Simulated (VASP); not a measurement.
The system is SnS.

```
Sn S
1.0
     0.00000    2.90000    2.90000
     2.90000    0.00000    2.90000
     2.90000    2.90000    0.00000
Sn S
1 1
Direct
  0.50000 0.50000 0.50000
  0.00000 0.00000 0.00000
```

Measurements of this composition are mostly on another form, of space group No. 62.

| Item | Value |
| --- | --- |
| Program | VASP 6.6.1 |
| Task | relaxation of cell and atoms |
| Functional | PBE |
| Potentials or basis | VASP PAW PBE potentials, release 64 (Sn_d, S) |
| Cutoff | 520 eV |
| k mesh | 8 × 8 × 8 |
| Occupations | gaussian, width 0.1 eV |
| Spin | no spin polarisation |

At the start: pressure 1.2 GPa; volume 24.39 Å³/atom.

Problem. How do energy, volume and symmetry change on relaxing?

Solution. Over 3 steps the energy falls by 2.1 meV/atom and the volume is 24.95 Å³/atom (+2.3 %); space group Fm-3m (No. 225, to 0.05 Å).

Step by step:
```
step  energy change (eV)  largest force (eV/Å)  pressure (GPa)  volume (Å³)
   1              0.0000                0.0000            1.23        48.78
   2             -0.0040                0.0000           -0.19        50.11
   3             -0.0042                0.0000           -0.04        49.90
```

Final structure:
```cif
data_structure
_symmetry_space_group_name_H-M 'P 1'
_symmetry_Int_Tables_number 1
_cell_length_a 4.1324
_cell_length_b 4.1324
_cell_length_c 4.1324
_cell_angle_alpha 60.000
_cell_angle_beta 60.000
_cell_angle_gamma 60.000
_cell_volume 49.90
loop_
_atom_site_label
_atom_site_type_symbol
_atom_site_fract_x
_atom_site_fract_y
_atom_site_fract_z
_atom_site_occupancy
Sn1 Sn 0.50000 0.50000 0.50000 1
S1 S 0.00000 0.00000 0.00000 1
```

Time and hardware: the PBE cell relaxation behind this (2 atoms in its input) took 30 s on one MPI rank of Intel Xeon Platinum 8259CL (Skylake/Cascade Lake). The command was `mpirun -np 1 vasp_std > vasp.out`. The host was shared with other jobs.
